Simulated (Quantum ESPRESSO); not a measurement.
Crystal: CdTe.

```xyz
4
Lattice="4.6333 0.0000 0.0000 -2.3166 4.0125 0.0000 0.0000 0.0000 7.6024" Properties=species:S:1:pos:R:3 pbc="T T T"
Te    2.3166    1.3375    6.6494
Te    0.0000    2.6750    2.8481
Cd    2.3166    1.3375    3.8040
Cd    0.0000    2.6750    0.0028
```

Measurements of this composition are mostly on another form, of space group No. 216.

Base run:

```yaml
Program: Quantum ESPRESSO 7.5
Functional: PBEsol
Potentials_or_basis: GBRV 1.5 PBEsol
Cutoff: 612 eV
Density_cutoff: 4898 eV
k_mesh: 4 × 4 × 2, shifted
Occupations: fermi-dirac, width 0.05 eV
Spin: no spin polarisation
```

Its results: pressure -0.9 GPa; largest force 0.010 eV/Å.

After a change of settings the same cell gave: pressure 0.8 GPa; largest force 0.255 eV/Å. Which change was it?
A. k mesh from 4 × 4 × 2, shifted to 8 × 8 × 4, shifted
B. functional from PBEsol to AM05; potentials or basis from GBRV 1.5 PBEsol to GBRV 1.5 PBE
C. functional from PBEsol to BLYP; potentials or basis from GBRV 1.5 PBEsol to GBRV 1.5 PBE
D. k mesh from 4 × 4 × 2, shifted to 2 × 2 × 2, shifted

D.

Caveats: some runs use coarse meshes.

Cost: 8 timed runs behind this (inputs of 4 atoms) took 2.8 to 27 min of wall time each (median 3.5 min), on one thread of Intel Xeon Platinum 8488C (Sapphire Rapids) or Intel Xeon at 2.5 GHz (Skylake/Cascade Lake). The hosts were shared with other jobs.
